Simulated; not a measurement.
## Pressure against volume: NbN

```xyz
4
Lattice="2.9670 0.0000 0.0000 -1.4835 2.5695 0.0000 0.0000 0.0000 5.5380" Properties=species:S:1:pos:R:3 pbc="T T T"
Nb    0.0000    1.7130    1.3845
Nb    1.4835    0.8565    4.1535
N     0.0000    0.0000    0.0000
N     0.0000    0.0000    2.7690
```

The geometry is COD entry 1539168, unchecked; take it as a test cell.

Methods: DFT, PBEsol, all-electron LAPW, scalar-relativistic; DFT, PBEsol, PAW with the program's default frozen-core files, scalar-relativistic.

For LAPW: a Γ-centred 14×14×7 k mesh, Fermi–Dirac smearing of 0.05 eV, basis error target 0.5 meV/atom, no spin polarisation. PAW takes a cutoff of 420 eV at this cell (files made with PBE, cores remade for this functional). The runs share mesh, smearing and spin set-up. Plane-wave (PAW) pressures include the program's estimate of the Pulay term.

The cell above is scaled evenly, with fractional coordinates and shape held.

Q: Estimate the equilibrium volume and bulk modulus that all-electron LAPW gives for this fixed shape.

A: V0 = 10.44 Å³/atom, B0 = 341 GPa, B0′ = 4.3, from a third-order Birch–Murnaghan fit to these pressures:
```json
{"V/V(cell)": "0.9400", "V (Å³/atom)": "9.922", "P, LAPW (GPa)": "19.30", "P, PAW (GPa)": "19.30"}
{"V/V(cell)": "0.9600", "V (Å³/atom)": "10.133", "P, LAPW (GPa)": "10.78", "P, PAW (GPa)": "10.78"}
{"V/V(cell)": "0.9800", "V (Å³/atom)": "10.344", "P, LAPW (GPa)": "3.13", "P, PAW (GPa)": "3.13"}
{"V/V(cell)": "0.9900", "V (Å³/atom)": "10.449", "P, LAPW (GPa)": "-0.39", "P, PAW (GPa)": "-0.39"}
{"V/V(cell)": "1.0000", "V (Å³/atom)": "10.555", "P, LAPW (GPa)": "-3.73", "P, PAW (GPa)": "-3.73"}
{"V/V(cell)": "1.0100", "V (Å³/atom)": "10.661", "P, LAPW (GPa)": "-6.89", "P, PAW (GPa)": "-6.90"}
{"V/V(cell)": "1.0200", "V (Å³/atom)": "10.766", "P, LAPW (GPa)": "-9.89", "P, PAW (GPa)": "-9.89"}
{"V/V(cell)": "1.0400", "V (Å³/atom)": "10.977", "P, LAPW (GPa)": "-15.42", "P, PAW (GPa)": "-15.42"}
{"V/V(cell)": "1.0600", "V (Å³/atom)": "11.188", "P, LAPW (GPa)": "-20.38", "P, PAW (GPa)": "-20.38"}
```

PAW's V0 lies 0.00 % from the all-electron value and its B0 0.0 %. With shape and internal coordinates held, B0 is an upper bound to the relaxed modulus.

Time and hardware: 18 timed runs behind this (inputs of 4 atoms) took 2.1 to 35 s of wall time each (median 20 s), on one thread of AMD EPYC 9R45 (Zen 5). Launch command: `dft run input.yaml --threads 1 --pin off --max-ram 6144MiB --backend cpu --events-out ev --progress --plain --runs-dir out`. The hosts were shared, so the times are rough. The program was a development build.
